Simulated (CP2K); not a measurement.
SnAs: single point with PBEsol

Crystal: SnAs.

```
Sn As
1.0
     4.01707    0.00000    0.00000
     2.00854    3.47889    0.00000
     2.00854    1.15963    3.27993
Sn As
1 1
Cartesian
  0.0411 0.0005 -0.0097
  4.0203 2.2936 1.6129
```

The cell isn't the ideal one: atoms moved at random, drawn with an rms of 0.05 Å.

```
Program                             : CP2K 2026.2
Task                                : single point
Functional                          : PBEsol
Potentials or basis                 : POTENTIAL_UZH Sn GTH-PBE-q4, As GTH-PBE-q5; TZVP-MOLOPT-PBE-GTH basis
Density cutoff                      : 6123 eV
k mesh                              : 8 × 8 × 8
Occupations                         : fermi-dirac, width 0.05 eV
Spin                                : no spin polarisation
SCF solver                          : diagonalisation with k points
Quickstep method                    : GPW
EPS_DEFAULT                         : 1.0E-10
EPS_SCF                             : 1.0E-6
MAX_SCF                             : 100
SCF_GUESS                           : ATOMIC
k points reduced by the point group : yes
Mesh centred on Gamma               : yes
CHOLESKY                            : OFF
EPS_EIGVAL                          : 1.0E-7
MIXING METHOD                       : BROYDEN_MIXING
MIXING ALPHA                        : 0.4
NBUFFER                             : 8
NGRIDS                              : 5
Basis sets                          : Sn TZVP-MOLOPT-PBE-GTH-q4, As TZVP-MOLOPT-PBE-GTH-q5
Potentials                          : Sn GTH-PBE-q4 of POTENTIAL_UZH, As GTH-PBE-q5 of POTENTIAL_UZH
ADDED_MOS                           : [10]
REL_CUTOFF (Ry)                     : 60 Ry
MIXING BETA (1/bohr)                : 1.5 1/bohr
CUTOFF of the grids                 : 450 Ry
```

The pressure is 5.1 GPa, the largest force is 0.114 eV/Å and the band gap on the k mesh is none (metal or under the smearing width). The mulliken charges are Sn +0.42; As -0.42 e and the hirshfeld charges are Sn +0.13; As -0.13 e.

Forces on the atoms (eV/Å):
```
Sn  -0.088 -0.061 -0.040
As   0.088  0.061  0.040
```

Levels at points of the mesh, in eV from the Fermi level:
```csv
k point,band 2,band 3,band 4,band 5,band 6,band 7
"(0.00, 0.00, 0.00)",-2.39,-0.97,-0.97,-0.96,5.72,5.77
"(0.00, 0.00, 0.50)",-8.56,-0.62,-0.61,1.04,1.48,1.49
"(0.00, 0.50, 0.00)",-8.56,-0.62,-0.61,1.04,1.48,1.49
"(0.00, 0.50, 0.50)",-6.02,-5.39,-3.32,-3.32,3.12,8.02
"(0.50, 0.00, 0.00)",-8.56,-0.62,-0.61,1.04,1.48,1.49
"(0.50, 0.00, 0.50)",-6.01,-5.40,-3.32,-3.31,3.11,8.02
"(0.50, 0.50, 0.00)",-6.01,-5.40,-3.32,-3.31,3.12,8.02
"(0.50, 0.50, 0.50)",-8.55,-0.62,-0.61,1.03,1.47,1.47
```

Wall time 29 s on 1 thread of Intel(R) Xeon(R) Platinum 8488C (Sapphire Rapids) (shared host), peak memory 0.35 GiB.

Caveat: Mulliken charges move with the basis; the potentials were made for another functional, which shifts forces and pressure; the basis of atomic orbitals isn't converged, which shifts pressures, moduli and gaps.
